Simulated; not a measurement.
Input, command and steps of a relaxation.

```yaml
crystal:
  lattice:
    - [4.2101715584, 0.0, 0.0]
    - [0.0, 4.2101715584, 0.0]
    - [0.0, 0.0, 4.2101715584]
  atoms:
    - { symbol: "Y", position: [0.0, 0.0, 0.0] }
    - { symbol: In, position: [0.0, 0.5, 0.5] }
    - { symbol: In, position: [0.5, 0.0, 0.5] }
    - { symbol: In, position: [0.5, 0.5, 0.0] }
basis:
  ecutwfc: 420
kpoints:
  mp_grid: { grid: [10, 10, 10] }
hamiltonian:
  xc: pbesol
scf:
  occupations: { method: gaussian, width: 0.1 }
output:
  forces: true
  stress: true
  eigenvalues: true
relax:
  adjacent_minimum: "off"
  f_tol: 0.008
  max_steps: 50
  cell: { stress_tol: 0.08, p_target: 30.0 }
```

```bash
dft run input.yaml --threads 1 --pin off --max-ram 2560MiB --backend cpu --events-out ev --progress --plain --runs-dir out
```

Computed with DFT PBEsol, scalar-relativistic, plane waves, PAW.

Of 5 frames 5 are shown, positions in Å and forces in eV/Å; the SCF threshold varies from step to step. Steps run on the plane waves of an earlier cell, with a Pulay correction in the pressure. The basis is chosen afresh for the last frame, the zero of the energies, and at times for earlier ones too; energy and pressure can step there, also at an unchanged geometry. Where two frames share a geometry here, they differ by under 2 meV/atom and 0.3 GPa. The relaxation lowers the enthalpy F + PV at the target pressure, so the free energy itself can rise. The mark taken_back stands on steps that the optimiser undid.

```xyz
4
Lattice="4.2102 0.0000 0.0000 0.0000 4.2102 0.0000 0.0000 0.0000 4.2102" Properties=species:S:1:pos:R:3:forces:R:3 pbc="T T T" step=1 free_energy_over_end_meV_per_atom=-59.74 pressure_GPa=26.74
Y     0.0000    0.0000    0.0000    0.0000    0.0000    0.0000
In    0.0000    2.1051    2.1051    0.0000    0.0000    0.0000
In    2.1051    0.0000    2.1051    0.0000    0.0000    0.0000
In    2.1051    2.1051    0.0000    0.0000    0.0000    0.0000
4
Lattice="4.1066 0.0000 0.0000 0.0000 4.1066 0.0000 0.0000 0.0000 4.1066" Properties=species:S:1:pos:R:3:forces:R:3 pbc="T T T" step=2 free_energy_over_end_meV_per_atom=223.23 pressure_GPa=41.83 taken_back
Y     0.0000    0.0000    0.0000    0.0000    0.0000    0.0000
In    0.0000    2.0533    2.0533    0.0000    0.0000    0.0000
In    2.0533    0.0000    2.0533    0.0000    0.0000    0.0000
In    2.0533    2.0533    0.0000    0.0000    0.0000    0.0000
4
Lattice="4.1869 0.0000 0.0000 0.0000 4.1869 0.0000 0.0000 0.0000 4.1869" Properties=species:S:1:pos:R:3:forces:R:3 pbc="T T T" step=3 free_energy_over_end_meV_per_atom=-5.75 pressure_GPa=29.70
Y     0.0000    0.0000    0.0000    0.0000    0.0000    0.0000
In    0.0000    2.0935    2.0935    0.0000    0.0000    0.0000
In    2.0935    0.0000    2.0935    0.0000    0.0000    0.0000
In    2.0935    2.0935    0.0000    0.0000    0.0000    0.0000
4
Lattice="4.1846 0.0000 0.0000 0.0000 4.1846 0.0000 0.0000 0.0000 4.1846" Properties=species:S:1:pos:R:3:forces:R:3 pbc="T T T" step=4 free_energy_over_end_meV_per_atom=-0.11 pressure_GPa=30.01
Y     0.0000    0.0000    0.0000    0.0000    0.0000    0.0000
In    0.0000    2.0923    2.0923    0.0000    0.0000    0.0000
In    2.0923    0.0000    2.0923    0.0000    0.0000    0.0000
In    2.0923    2.0923    0.0000    0.0000    0.0000    0.0000
4
Lattice="4.1846 0.0000 0.0000 0.0000 4.1846 0.0000 0.0000 0.0000 4.1846" Properties=species:S:1:pos:R:3:forces:R:3 pbc="T T T" step=5 free_energy_over_end_meV_per_atom=0.00 pressure_GPa=30.01
Y     0.0000    0.0000    0.0000    0.0000    0.0000    0.0000
In    0.0000    2.0923    2.0923    0.0000    0.0000    0.0000
In    2.0923    0.0000    2.0923    0.0000    0.0000    0.0000
In    2.0923    2.0923    0.0000    0.0000    0.0000    0.0000
```

Time: 18 s on 1 thread of Intel(R) Xeon(R) 6975P-C (Granite Rapids), with other jobs on the host, peak memory 0.47 GiB.